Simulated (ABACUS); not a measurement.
# MgTe (Fm-3m) in ABACUS: further runs

The runs below take MgTe through relaxation of cell and atoms, with PBE+D3, PBE+D3(BJ), PBE+D3(BJ)+ABC.

Everything below comes from runs of ABACUS 3.10.1. Logs are shortened: lines on timing, memory, paths and dates and some standing lists are left out, and cuts for length are marked.

## Step 1: Starting point

Symmetry: Fm-3m, No. 225, cubic system. Conventional cell: a = 5.945 Å, b = 5.945 Å, c = 5.945 Å, α = 90.00°, β = 90.00°, γ = 90.00°. Te (site symmetry m-3m) is surrounded by 6 Mg at 2.97 Å. Around Mg (site symmetry m-3m) lie 6 Te at 2.97 Å.

The cell comes from a database or a generator and needn't be the stable form of this composition.

## Step 2: Relaxation of cell and atoms, PBE+D3

Input file INPUT:

```
INPUT_PARAMETERS
suffix              MgTe
calculation         cell-relax
basis_type          pw
pseudo_dir          ./
symmetry            1
dft_functional      pbe
ecutwfc             84
pseudo_rcut         7
nspin               1
nbands              17
ks_solver           dav
smearing_method     fd
smearing_sigma      0.00367493
scf_thr             1e-08
scf_nmax            100
mixing_type         broyden
mixing_beta         0.7
cal_force           1
cal_stress          1
vdw_method          d3_0
relax_nmax          60
force_thr_ev        0.01
relax_method        cg
out_stru            1
stress_thr          0.5
kpar                4
```

Input file STRU:

```
ATOMIC_SPECIES
Te 127.6000 Te.upf
Mg 24.3050 Mg.upf

LATTICE_CONSTANT
1.8897261246

LATTICE_VECTORS
0.0000000000 2.9723952200 2.9723952200
2.9723952200 0.0000000000 2.9723952200
2.9723952200 2.9723952200 0.0000000000

ATOMIC_POSITIONS
Cartesian

Te
0.0
1
2.9723952200 2.9723952200 2.9723952200 1 1 1

Mg
0.0
1
0.0000000000 0.0000000000 0.0000000000 1 1 1
```

Input file KPT:

```
K_POINTS
0
Gamma
6 6 6 0 0 0
```

Potentials or basis: PseudoDojo NC SR 0.4.1 PBE standard, plane waves.

The run is started by

```bash
$ OMP_NUM_THREADS=1 mpirun -np 4 abacus > log
```

running log:

```text
ABACUS v3.10.1

               Atomic-orbital Based Ab-initio Computation at UStc

 ------------------------------------------------------------------------------------

 READING GENERAL INFORMATION
                           global_out_dir = OUT.MgTe/
                           global_in_card = INPUT
                               pseudo_dir = ./
                              orbital_dir =
                                    DSIZE = 4
                                    GSIZE = 1

 READING UNITCELL INFORMATION
                                    ntype = 2
                  lattice constant (Bohr) = 1.88973
              lattice constant (Angstrom) = 1

 READING ATOM TYPE 1
                               atom label = Te
                      L=0, number of zeta = 1
                      L=1, number of zeta = 1
                      L=2, number of zeta = 1
             number of atom for this type = 1

 READING ATOM TYPE 2
                               atom label = Mg
                      L=0, number of zeta = 1
                      L=1, number of zeta = 1
                      L=2, number of zeta = 1
             number of atom for this type = 1

                        TOTAL ATOM NUMBER = 2
CARTESIAN COORDINATES ( UNIT =       1.889726124600 Bohr ).
    atom                   x                   y                   z     mag                  vx                  vy                  vz
tauc_Te1            2.9723952200        2.9723952200        2.9723952200  0.0000        0.0000000000        0.0000000000        0.0000000000
tauc_Mg1            0.0000000000        0.0000000000        0.0000000000  0.0000        0.0000000000        0.0000000000        0.0000000000

                          Volume (Bohr^3) = 354.443
                             Volume (A^3) = 52.523

 Lattice vectors: (Cartesian coordinate: in unit of a_0)
                   +0             +2.9724             +2.9724
              +2.9724                  +0             +2.9724
              +2.9724             +2.9724                  +0
 Reciprocal vectors: (Cartesian coordinate: in unit of 2 pi/a_0)
            -0.168215           +0.168215           +0.168215
            +0.168215           -0.168215           +0.168215
            +0.168215           +0.168215           -0.168215
 The esolver type has been set to : ksdft_pw

                PAO radial cut off (Bohr) = 7

 Read in pseudopotential file is Te.upf
                     pseudopotential type = NC
          exchange-correlation functional = PBE
                 nonlocal core correction = 1
                        valence electrons = 16
                                     lmax = 2
                           number of zeta = 3
                     number of projectors = 6
                           L of projector = 0
                           L of projector = 0
                           L of projector = 1
                           L of projector = 1
                           L of projector = 2
                           L of projector = 2
                PAO radial cut off (Bohr) = 7

 Read in pseudopotential file is Mg.upf
                     pseudopotential type = NC
          exchange-correlation functional = PBE
                 nonlocal core correction = 0
                        valence electrons = 10
                                     lmax = 1
                           number of zeta = 3
                     number of projectors = 4
                           L of projector = 0
                           L of projector = 0
                           L of projector = 1
                           L of projector = 1
     initial pseudo atomic orbital number = 14

 SETUP THE ELECTRONS NUMBER
            electron number of element Te = 16
      total electron number of element Te = 16
            electron number of element Mg = 10
      total electron number of element Mg = 10
            AUTOSET number of electrons:  = 26
                           occupied bands = 13
                                   NBANDS = 17
                                   NLOCAL = 18

%%%%%%%%%%%%%%%%%%%%%%%%%%%%%%%%%%%%%%%%%%%%%%%%%%%%%%%%%%%%%%%%%%%%%%%%%%%%%%%%%%%%%%%%%%%%%%%%%%%%%%%%%%
[... 165 lines left out ...]
         a2    default     1.0000
----------------------------------
XC functional: pbe
                                 init_chg = atomic

 PW ALGORITHM --------------- ION=   1  ELEC=   1--------------------------------
 Notice: Threshold on eigenvalues was too large.
 hsover_error=0.26 > DRHO=0.0495859
 Origin diag ethr = 0.01
 New diag ethr = 0.000190715
[... 93 lines left out ...]
 charge density convergence is achieved
 final etot is -4471.7814361 eV
 EFERMI = 8.0880282962 eV

 STATE ENERGY(eV) AND OCCUPATIONS    NSPIN == 1
[... levels at 4 further k points ...]

------------------------------------------------------------------------------------------
 TOTAL-FORCE (eV/Angstrom)
------------------------------------------------------------------------------------------
                       Te1         0.0000000000         0.0000000000         0.0000000000
                       Mg1         0.0000000000         0.0000000000         0.0000000000
------------------------------------------------------------------------------------------
[... 13 lines left out ...]
 Largest gradient in stress is 6.187721 kbar.
 Threshold is 0.500000 kbar.

 Relaxation is not converged yet!
CARTESIAN COORDINATES ( UNIT =       1.889726124600 Bohr ).
    atom                   x                   y                   z     mag                  vx                  vy                  vz
tauc_Te1            2.9573216459        2.9573216459        2.9573216459  0.0000        0.0000000000        0.0000000000        0.0000000000
tauc_Mg1            0.0000000000        0.0000000000        0.0000000000  0.0000        0.0000000000        0.0000000000        0.0000000000

                          Volume (Bohr^3) = 349.077842
                             Volume (A^3) = 51.727938
[... 10 lines left out ...]
 -------------------------------------------
 STEP OF RELAXATION : 2
 -------------------------------------------

[... set-up of the moved cell ...]

 PW ALGORITHM --------------- ION=   2  ELEC=   1--------------------------------
 Notice: Threshold on eigenvalues was too large.
 hsover_error=0.260000 > DRHO=0.000023
 Origin diag ethr = 0.010000
 New diag ethr = 0.000000

 Density error is 0.000010803576
                          Error Threshold = 0.000000088728
----------------------------------------------------------
     Energy           Rydberg                 eV
----------------------------------------------------------
 E_KohnSham     -328.6698387414      -4471.7825676247
 E_Harris       -328.6663972224      -4471.7357433559
 E_Fermi        0.6095040066         8.2927274435
----------------------------------------------------------

[... 2 further cycles ...]
 PW ALGORITHM --------------- ION=   2  ELEC=   4--------------------------------

 Density error is 0.000000000670
                          Error Threshold = 0.000000000283
----------------------------------------------------------
     Energy           Rydberg                 eV
----------------------------------------------------------
 E_KohnSham     -328.6698405283      -4471.7825919359
 E_KS(sigma->0) -328.6698322443      -4471.7824792262
 E_Harris       -328.6697506966      -4471.7813697135
 E_band         -43.5515384062       -592.5490789907
 E_one_elec     -179.6668537635      -2444.4929529169
 E_Hartree      93.4649924153        1271.6564603743
 E_xc           -65.1952408821       -887.0267584792
 E_Ewald        -177.2314132721      -2411.3570850939
 E_entropy(-TS) -0.0000165680        -0.0002254194
 E_descf        0.0000000000         0.0000000000
[... 5 lines left out ...]
 charge density convergence is achieved
 final etot is -4471.78259193590 eV
 EFERMI = 8.29289718636 eV

 STATE ENERGY(eV) AND OCCUPATIONS    NSPIN == 1
[... levels at 4 further k points ...]

------------------------------------------------------------------------------------------
 TOTAL-FORCE (eV/Angstrom)
------------------------------------------------------------------------------------------
                       Te1         0.0000000000         0.0000000000         0.0000000000
                       Mg1         0.0000000000         0.0000000000         0.0000000000
------------------------------------------------------------------------------------------
[... 13 lines left out ...]
 Largest gradient in stress is 1.483639 kbar.
 Threshold is 0.500000 kbar.

 Relaxation is not converged yet!
CARTESIAN COORDINATES ( UNIT =       1.889726124600 Bohr ).
    atom                   x                   y                   z     mag                  vx                  vy                  vz
tauc_Te1            2.9602864502        2.9602864502        2.9602864502  0.0000        0.0000000000        0.0000000000        0.0000000000
tauc_Mg1            0.0000000000        0.0000000000        0.0000000000  0.0000        0.0000000000        0.0000000000        0.0000000000

                          Volume (Bohr^3) = 350.128779
                             Volume (A^3) = 51.883670
[... 10 lines left out ...]
 -------------------------------------------
 STEP OF RELAXATION : 3
 -------------------------------------------

[... set-up of the moved cell ...]

 PW ALGORITHM --------------- ION=   3  ELEC=   1--------------------------------
 Notice: Threshold on eigenvalues was too large.
 hsover_error=0.260000 > DRHO=0.000013
 Origin diag ethr = 0.010000
 New diag ethr = 0.000000

 Density error is 0.000015381782
                          Error Threshold = 0.000000050099
----------------------------------------------------------
     Energy           Rydberg                 eV
----------------------------------------------------------
 E_KohnSham     -328.6698431879      -4471.7826281222
 E_Harris       -328.6735260259      -4471.8327357035
 E_Fermi        0.6065485007         8.2525157230
----------------------------------------------------------

[... 2 further cycles ...]
 PW ALGORITHM --------------- ION=   3  ELEC=   4--------------------------------

 Density error is 0.000000000708
                          Error Threshold = 0.000000000391
----------------------------------------------------------
     Energy           Rydberg                 eV
----------------------------------------------------------
 E_KohnSham     -328.6698456734      -4471.7826619386
 E_KS(sigma->0) -328.6698372317      -4471.7825470839
 E_Harris       -328.6698499729      -4471.7827204361
 E_band         -43.6207477429       -593.4907203241
 E_one_elec     -179.9544248762      -2448.4055586294
 E_Hartree      93.5723616570        1273.1172938520
 E_xc           -65.1926491950       -886.9914967671
 E_Ewald        -177.0539113722      -2408.9420478483
 E_entropy(-TS) -0.0000168833        -0.0002297093
 E_descf        0.0000000000         0.0000000000
[... 105 lines left out ...]
 Largest gradient in stress is 0.039985 kbar.
 Threshold is 0.500000 kbar.

 Relaxation is converged!

 --------------------------------------------
 !FINAL_ETOT_IS -4471.7826619385887170 eV
 --------------------------------------------
```

Wall time 12 s (4 MPI ranks of Intel Xeon at 2.60GHz (Ice Lake), shared host); peak memory 0.44 GiB.

What came out:

```yaml
Free_energy: -4471.7827 eV
Relaxed_volume: 25.94 Å³/atom
Relaxed_cell: a = 4.186 Å, b = 4.186 Å, c = 4.186 Å, α = 60.00°, β = 60.00°, γ = 60.00°
Space_group_after_relaxing_to_0.05_Å: Fm-3m (No. 225)
Energy_gained_by_relaxing: 0.6 meV/atom
Ionic_steps: 3
Pressure_after_relaxing: 0.0 GPa
Band_gap_on_the_k_mesh: 0.45 eV, indirect (least direct gap 2.26 eV)
Dispersion_energy_per_atom: -0.280 eV
```

The path:
| step | energy change (eV) | largest force (eV/Å) | pressure (GPa) | volume (Å³) |
| --- | --- | --- | --- | --- |
| 1 | 0.0000 | 0.0000 | -0.62 | 52.52 |
| 2 | -0.0012 | 0.0000 | 0.15 | 51.73 |
| 3 | -0.0012 | 0.0000 | 0.00 | 51.88 |

Final structure:
```xyz
2
Lattice="0.0000 2.9603 2.9603 2.9603 0.0000 2.9603 2.9603 2.9603 0.0000" Properties=species:S:1:pos:R:3 pbc="T T T"
Te    2.9603    2.9603    2.9603
Mg    0.0000    0.0000    0.0000
```

Caveat: spin-orbit coupling is left out, which moves the levels of the heavy elements. As with any semilocal functional, this PBE gap is likely too small.

(Part 1 of 2 ends here.)
